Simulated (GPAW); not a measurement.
The system is YCu.

```
Y Cu
1.0
     3.45812    0.00000    0.00000
     0.00000    3.45812    0.00000
     0.00000    0.00000    3.45812
Y Cu
1 1
Direct
  0.00000 0.00000 0.00000
  0.50000 0.50000 0.50000
```

The cell comes from a database or a generator and needn't be the stable form of this composition.

```yaml
Program: GPAW 26.7.0
Task: single point
Functional: PBE
Potentials_or_basis: GPAW PAW data sets (gpaw-data 1.2.1)
Cutoff: 600 eV
Basis: pw
k_mesh: 8 × 8 × 8
Occupations: fermi-dirac, width 0.05 eV
Spin: no spin polarisation
```

On this cell: pressure 1.4 GPa; largest force zero by symmetry; band gap on the k mesh none (metal or under the smearing width).

The same run follows on a disturbed copy (atoms moved at random, drawn with an rms of 0.05 Å):

```
CELL_PARAMETERS angstrom
3.45812 0.00000 0.00000
0.00000 3.45812 0.00000
0.00000 0.00000 3.45812
ATOMIC_POSITIONS crystal
Y 0.00816 0.99198 0.01495
Cu 0.50443 0.50978 0.49062
```

Task: What does the disturbed cell give?

Result: The energy (extrapolated to zero smearing) moves by +7.9 meV/atom; pressure 1.6 GPa; largest force 0.304 eV/Å; band gap on the k mesh none (metal or under the smearing width).

Forces on the atoms (eV/Å):
```
Y   -0.038  0.179 -0.242
Cu   0.038 -0.179  0.242
```

Stress tensor (GPa, compression positive):
```
 1.63 -0.03  0.04
-0.03  1.61 -0.20
 0.04 -0.20  1.59
```

Caveats: with these Cu and Au data sets, volumes or pressures lay over 1.5 % or 2 GPa off other programs in two to four cells of ten.

Timing: of two timed runs behind this (PBE single point; inputs of 2 atoms), the shorter took 19 s of wall time and the longer 2.1 min, on one thread of Arm Neoverse V2. The hosts were shared with other jobs, which can slow a run.
